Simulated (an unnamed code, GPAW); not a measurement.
# PdAu3: energy against volume and a worked fit

Space group Pm-3m (No. 221). a = 4.071 Å, b = 4.071 Å, c = 4.071 Å, α = 90.00°, β = 90.00°, γ = 90.00°
```json
{"atom": "Au", "site": "3c", "symmetry": "4/mm.m", "x": "0.5000", "y": "0.5000", "z": "0.0000"}
{"atom": "Pd", "site": "1a", "symmetry": "m-3m", "x": "0.0000", "y": "0.0000", "z": "0.0000"}
```

The cell comes from a database or a generator and needn't be the stable form of this composition.

The cell was scaled at fixed shape and fractions and run with GPAW, PAW data sets generated for this functional, cutoff 600 eV; PBEsol, k mesh 7 × 7 × 7 on the cell of 4 atoms, fermi-dirac occupations of 0.05 eV, no spin polarisation, no spin-orbit coupling. Energies are those that the program minimises, any entropy of the smearing included. For a metal such a mesh isn't converged to the digits shown.

```csv
V (Å³/atom),energy over the lowest row (meV/atom)
15.8561,19.89
16.1935,5.41
16.5309,0.00
16.8682,2.51
17.2056,11.91
17.5430,?
17.8803,47.88
```

**Question.** Fit the third-order Birch-Murnaghan form, give V0, B0 and B′, and predict the energy left open.

**Answer.** With y = (V0/V)^(2/3), E = E0 + (9 V0 B0/16) [(y - 1)³ B′ + (y - 1)² (6 - 4y)]. Least squares through the rows shown give V0 = 16.5855 Å³/atom, E0 = -0.10 meV, B0 = 180.4 GPa (1 eV/Å³ = 160.218 GPa) and B′ = 5.79, with a largest miss of 0.02 meV. At V = 17.5430 the form with these constants gives 27.31 meV; the run gave 27.30 meV an atom. Other set-ups at this level, from all their volumes (Å³/atom, GPa): unnamed code, all-electron LAPW, scalar-relativistic: V0 16.342, B0 183.1.

Wall times with 4 atoms in the input: PBEsol equation of state in the unnamed code, 3 min on 2 threads of Arm Neoverse V2. Time covers all that its run computed. The hosts were shared, so the times are rough. The unnamed code was a development build.
